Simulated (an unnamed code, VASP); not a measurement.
One calculation of BaO2, two programs

The input INCAR:

```
SYSTEM = BaO2
PREC = Accurate
ENCUT = 600
EDIFF = 1E-6
ISMEAR = -1
SIGMA = 0.05
LREAL = .FALSE.
LASPH = .TRUE.
NELM = 80
ALGO = Fast
ISIF = 3
LWAVE = .FALSE.
LCHARG = .FALSE.
IBRION = 2
NSW = 60
EDIFFG = -0.01
```

File KPOINTS:

```
Automatic mesh
0
G
  10 10 10
  0 0 0
```

POSCAR

```
BaO2
1.0
   -1.9008000000      1.9008000000      3.3893000000
    1.9008000000     -1.9008000000      3.3893000000
    1.9008000000      1.9008000000     -3.3893000000
Ba O
1 2
Direct
    0.0000000000      0.0000000000      0.0000000000
    0.6093000000      0.6093000000      0.0000000000
    0.3907000000      0.3907000000      0.0000000000
```

File input.yaml:

```yaml
crystal:
  lattice:
    - [-1.9008, 1.9008, 3.3893]
    - [1.9008, -1.9008, 3.3893]
    - [1.9008, 1.9008, -3.3893]
  atoms:
    - { symbol: Ba, position: [0.0, 0.0, 0.0] }
    - { symbol: O, position: [0.6093, 0.6093, 0.0] }
    - { symbol: O, position: [0.3907, 0.3907, 0.0] }
hamiltonian:
  xc: lda
  pseudopotentials: { kind: paw }
kpoints:
  mp_grid: { grid: [10, 10, 10] }
scf:
  occupations: { method: fermi_dirac, width: 0.05 }
output:
  forces: true
  stress: true
  eigenvalues: true
relax:
  f_tol: 0.01
  max_steps: 40
  cell: { stress_tol: 0.05 }
```

Alike in both runs: task relaxation of cell and atoms; functional LDA; k mesh 10 × 10 × 10; occupations fermi-dirac, width 0.05 eV; no spin polarisation.

|  | VASP | unnamed code |
| --- | --- | --- |
| version | VASP 6.6.1 | unnamed code |
| potentials or method | VASP PAW LDA potentials, release 64 (Ba_sv, O) | unnamed-code PAW |
| plane-wave cutoff (eV) | 600 | 420 |
| valence electrons in the cell | 22 | 22 |

|  | VASP | unnamed code | unnamed code less VASP |
| --- | --- | --- | --- |
| gap on the k mesh at the Fermi level, each at its own relaxed structure (eV) | 1.87 | 1.93 | +0.063 |
| relaxed volume (Å³/atom) | 15.84 | 15.43 | -0.407 |
| relaxed cell length with the largest relative difference (Å) | 4.282 | 4.242 | -0.0401 |
| energy change over the relaxation (meV/atom) | -4 | -16 | -11.3 |

Caveats: spin-orbit coupling is left out, which moves the levels of the heavy elements; the plane-wave basis is chosen anew once the cell has moved, so the energies of steps on either side of that aren't comparable (unnamed code); the pressure holds a Pulay correction of +0.7 GPa for the finite cutoff (unnamed code); the PAW data sets come from PBE, with cores solved anew for the run's functional, which leaves a small shift of forces and pressure (unnamed code). LDA usually gives volumes a few per cent too small. Zero-point motion and thermal expansion aren't in these numbers.

Cost of the runs:

|  | VASP | unnamed code |
| --- | --- | --- |
| wall time | not given | 26 s |
| run on | 1 core | 1 thread |
| processor | Intel Xeon Platinum 8259CL (Skylake/Cascade Lake) | Intel Xeon at 2.3 GHz |
| launch command | `mpirun -np 1 vasp_std > vasp.out` | `dft run input.yaml --threads 1 --pin off --max-ram 3584MiB --backend cpu --events-out ev --progress --plain --runs-dir out` |

Each run was timed once on a host shared with other jobs, which can slow it. The unnamed code's time covers its whole relaxation, of 8 steps. The unnamed code was a development build. These times show the scale of the cost.
